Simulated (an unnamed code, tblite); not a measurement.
# CdTe with GFN2-xTB from a Python script

These are simulated results from tblite 0.8.0, not measurements. The cell began as a database structure and was relaxed with r2SCAN in plane waves (unnamed code). All runs are without spin polarisation.

It is hexagonal, P6_3mc (No. 186); a = 4.634 Å, c = 7.596 Å in the conventional setting, 35.32 Å³ an atom. Cd is surrounded by 4 Te at 2.84 Å; Te is surrounded by 4 Cd at 2.84 Å.

tblite solves periodic systems at the zone centre alone, so the script builds a cluster of 3×3×2 conventional cells (72 atoms), which folds in a coarse mesh of k points.

run.py reads:

```python
import json
from ase import Atoms
from ase.build import make_supercell
from ase.units import Bohr, GPa, Hartree
from tblite.interface import Calculator

atoms = Atoms(['Cd', 'Cd', 'Te', 'Te'],
              cell=[[4.63408649, 0.0, 0.0], [-2.31704324, 4.01323662, 0.0], [0.0, 0.0, 7.59629688]],
              scaled_positions=[[0.333333333, 0.666666667, 0.000265834], [0.666666667, 0.333333333, 0.500265834], [0.333333333, 0.666666667, 0.374734166], [0.666666667, 0.333333333, 0.874734166]],
              pbc=True)
cluster = make_supercell(atoms, [[3, 0, 0], [0, 3, 0], [0, 0, 2]])
calc = Calculator('GFN2-xTB', cluster.numbers, cluster.positions / Bohr, lattice=cluster.cell[:] / Bohr, periodic=cluster.pbc)
calc.set('temperature', 0.02 / Hartree)
calc.set('max-iter', 150)
res = calc.singlepoint()
levels = res.get('orbital-energies') * Hartree
nv = round(res.get('orbital-occupations').sum() / 2)
cells = len(cluster) // len(atoms)
out = {'energy_per_cell': res.get('energy') * Hartree / cells, 'homo': levels[nv - 1], 'lumo': levels[nv],
       'stress': (-res.get('virial') * Hartree / cluster.get_volume() / GPa).tolist(), 'charges': res.get('charges')[:len(atoms)].tolist(), 'electrons': 2 * nv / cells}
json.dump(out, open('results.json', 'w'))
for key, value in out.items():
    print(key, value)
```

Command: `python run.py`.

What it printed:

```
------------------------------------------------------------
  cycle        total energy    energy error   density error
------------------------------------------------------------
      1     -126.3766983663  -1.2669835E+02   4.3190618E-01
      2     -129.5218437106  -3.1451453E+00   2.5286851E-01
      3     -131.2060829370  -1.6842392E+00   1.9805695E-01
      4     -135.2781357169  -4.0720528E+00   8.3288723E-02
      5     -135.2614559548   1.6679762E-02   8.4269856E-02
      6     -136.3793044416  -1.1178485E+00   3.1035412E-02
      7     -136.3235368487   5.5767593E-02   3.5506406E-02
      8     -136.2414070471   8.2129802E-02   3.5964401E-02
      9     -136.4269366506  -1.8552960E-01   1.6772216E-02
     10     -136.4510717595  -2.4135109E-02   1.1455460E-02
     11     -136.4697716811  -1.8699922E-02   5.3331631E-03
     12     -136.4749474267  -5.1757456E-03   6.9975318E-04
     13     -136.4749584410  -1.1014278E-05   6.7127571E-04
     14     -136.4750277417  -6.9300704E-05   2.7465650E-04
     15     -136.4750411374  -1.3395689E-05   3.1361837E-05
     16     -136.4750412971  -1.5971250E-07   9.6268697E-06
------------------------------------------------------------

energy_per_cell -206.31527952368526
homo -9.57298343665868
lumo -7.282624011328537
stress [[2.6880729906446126, -3.2313507162958426e-05, 1.4545240697457164e-07], [-3.2313507162904874e-05, 2.6880357471779295, -8.397737369001542e-08], [1.4545240700321522e-07, -8.397737364335204e-08, 1.8054898748315036]]
charges [0.07657879075793228, 0.07657646142270902, -0.07657170692895315, -0.07657951524502399]
electrons 16.0
```

The cycle table is in hartree for the whole cluster, and the lines after it are in eV (the energy for one cell). The printed stress is in GPa and positive in compression, and the pressure is its mean diagonal.

GFN2-xTB gives a gap of 2.29 eV. On the same cell, plane-wave PBE (unnamed code, 6×6×4 k points and the special points) gives a gap of 0.70 eV and r2SCAN a gap of 1.21 eV; on shared hosts these took about 13 and 26 core-seconds on the 4-atom cell. Spin-orbit coupling, left out in all these runs, can cut or reorder the gap by tenths of an eV, up to about 1 eV with Pb or Bi. xTB was fitted to molecules, so gaps, charges and pressures of solids can be far off, and the gap also depends on the size of the cluster.

The same script was run on cells scaled at fixed shape and fractional coordinates:

| volume (Å³/atom) | energy (meV/atom) | pressure (GPa, positive in compression) | gap (eV) |
| --- | --- | --- | --- |
| 31.08 | 149.6 | 9.76 | 4.36 |
| 33.20 | 51.1 | 5.43 | 3.17 |
| 35.32 | 0.0 | 2.39 | 2.29 |
| 37.44 | -16.8 | 0.24 | 1.63 |
| 39.56 | -9.1 | -1.34 | 1.12 |

A Birch-Murnaghan fit puts the minimum at 37.72 Å³/atom, 6.8 % above the given cell, with a bulk modulus of 31.5 GPa at fixed shape.

xTB was fitted mostly to molecules, and a small cluster samples few k points, so gaps, pressures and kinks along a curve can be far from a solid's.

No spin-orbit coupling is included; it can move band edges with weight on the heavy atoms by tenths of an eV.
